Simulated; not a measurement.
Crystal: YSi.

```
Y Si
1.0
     2.14330   -5.28377    0.00000
     2.14330    5.28377    0.00000
     0.00000    0.00000    3.83365
Y Si
2 2
Cartesian
  2.1433 -3.7977 0.9584
  2.1433 3.7977 2.8752
  2.1433 -0.7981 0.9584
  2.1433 0.7981 2.8752
```

The cell is a database's computed one.

```yaml
Program: an electronic-structure code
Task: relaxation of cell and atoms
Functional: PBE
Dispersion: D3(BJ)
Potentials_or_basis: built-in PAW
Cutoff: "420 eV (not typed: the program's choice for these potentials)"
k_mesh: 7 × 7 × 7
Occupations: fermi-dirac, width 0.05 eV
Spin: no spin polarisation
```

At the start: volume 21.71 Å³/atom.

Task: How do energy, volume and symmetry change on relaxing?

Result: It ends after 6 steps and the volume is 21.00 Å³/atom (-3.3 %); space group Cmcm (No. 63, to 0.05 Å).

Step by step:
| step | energy change (eV) | largest force (eV/Å) | volume (Å³) |
| --- | --- | --- | --- |
| 1 | 0.0000 | 0.0549 | 86.83 |
| 2 | -0.0278 | 0.0303 | 84.19 |
| 3 | -0.0282 | 0.0125 | 84.03 |
| 4 | -0.0282 | 0.0078 | 83.98 |
| 5 | -0.0282 | 0.0005 | 83.98 |
| 6 | -0.0280 | 0.0005 | 83.98 |

Final structure:
```
Y Si
1.0
     2.11593   -5.21958    0.00000
     2.11593    5.21958    0.00000
     0.00000    0.00000    3.80198
Y Si
2 2
Direct
  0.85929 0.14071 0.25000
  0.14071 0.85929 0.75000
  0.57611 0.42389 0.25000
  0.42389 0.57611 0.75000
```

Caveat: the plane-wave basis is chosen anew once the cell has moved, so the energies of steps on either side of that aren't comparable.

Cost: the PBE+D3(BJ) cell relaxation behind this (4 atoms in its input) took 19 s of wall time on 2 threads of Arm Neoverse V1, with a peak memory of 0.41 GiB. Launch command: `dft run input.yaml --threads 2 --pin off --max-ram 5120MiB --backend cpu --events-out ev --progress --plain --runs-dir out`. The host was shared with other jobs. The program was a development build.
